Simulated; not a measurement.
# Response of TaS2 to small distortions

```xyz
3
Lattice="3.3500 0.0000 0.0000 -1.6750 2.9012 0.0000 0.0000 0.0000 5.8600" Properties=species:S:1:pos:R:3 pbc="T T T"
Ta    0.0000    0.0000    0.0000
S     0.0000    1.9341    1.4650
S     1.6750    0.9671    4.3950
```

Atoms are numbered in the order listed.

The cell comes from COD entry 1537360, which wasn't checked; take it as a given geometry. It differs from other determinations.

Spin polarisation is left out, and whether a magnetic state lies lower isn't shown here.

Spin–orbit coupling is left out, though it moves levels of the heavy atoms by tenths of an eV or more.

Level of theory: DFT, PBE, all-electron LAPW, scalar-relativistic.

Sampling and basis: a Γ-centred 9×9×5 k mesh, Fermi–Dirac smearing of 0.03 eV, basis error target 1 meV/atom, no spin polarisation.

The unchanged cell is at 9.14 GPa.

In a metal, stresses and small energies carry noise from the k mesh.

x, y and z are the Cartesian axes of the cell as listed; fractional coordinates follow a strain, and an engineering shear is twice the off-diagonal strain component.

(1) With this change (equal xy, yz and zx engineering shear strains of -3 %), what becomes of the energy and stress and forces?

(2) With this change (equal xy, yz and zx engineering shear strains of -1 %), what becomes of the energy and stress and forces?

(3) With this change (equal xy, yz and zx engineering shear strains of +2 %), what becomes of the energy and stress and forces?

(4) With this change (equal xy, yz and zx engineering shear strains of -2 %), what becomes of the energy and stress and forces?

(5) With this change (equal xy, yz and zx engineering shear strains of +1 %), what becomes of the energy and stress and forces?

With equal xy, yz and zx engineering shear strains of +3 %: energy change +11 meV/atom; stress change (xx, yy, zz, yz, xz, xy) 1.98, -1.42, 0.07, -3.52, -2.01, -0.75 GPa, compression positive; change of the force on S2 (-0.240, -0.412, 0.010) eV/Å.

## Answers

(1) Energy change +12 meV/atom; stress change (xx, yy, zz, yz, xz, xy) -1.43, 1.94, 0.11, 3.75, 1.84, 0.89 GPa, compression positive; change of the force on S2 (0.218, 0.447, 0.015) eV/Å.

(2) Energy change +1 meV/atom; stress change (xx, yy, zz, yz, xz, xy) -0.55, 0.61, -0.01, 1.18, 0.56, 0.17 GPa, compression positive; change of the force on S2 (0.067, 0.140, -0.002) eV/Å.

(3) Energy change +5 meV/atom; stress change (xx, yy, zz, yz, xz, xy) 1.27, -1.02, 0.01, -2.32, -1.28, -0.44 GPa, compression positive; change of the force on S2 (-0.153, -0.273, 0.001) eV/Å.

(4) Energy change +5 meV/atom; stress change (xx, yy, zz, yz, xz, xy) -1.01, 1.24, 0.02, 2.43, 1.20, 0.51 GPa, compression positive; change of the force on S2 (0.142, 0.290, 0.003) eV/Å.

(5) Energy change +1 meV/atom; stress change (xx, yy, zz, yz, xz, xy) 0.63, -0.56, -0.02, -1.15, -0.59, -0.15 GPa, compression positive; change of the force on S2 (-0.070, -0.136, -0.002) eV/Å.

Cost: 7 timed runs behind this (inputs of 3 atoms) needed 22 s to 2.3 min of wall time each (median 2.2 min), on one thread of Arm Neoverse V1 (where recorded). Launch command of the longest: `dft run input.yaml --threads 1 --pin off --max-ram 6144MiB --backend cpu --events-out ev --progress --plain --runs-dir out`. Some hosts were shared, and the program was a development build.
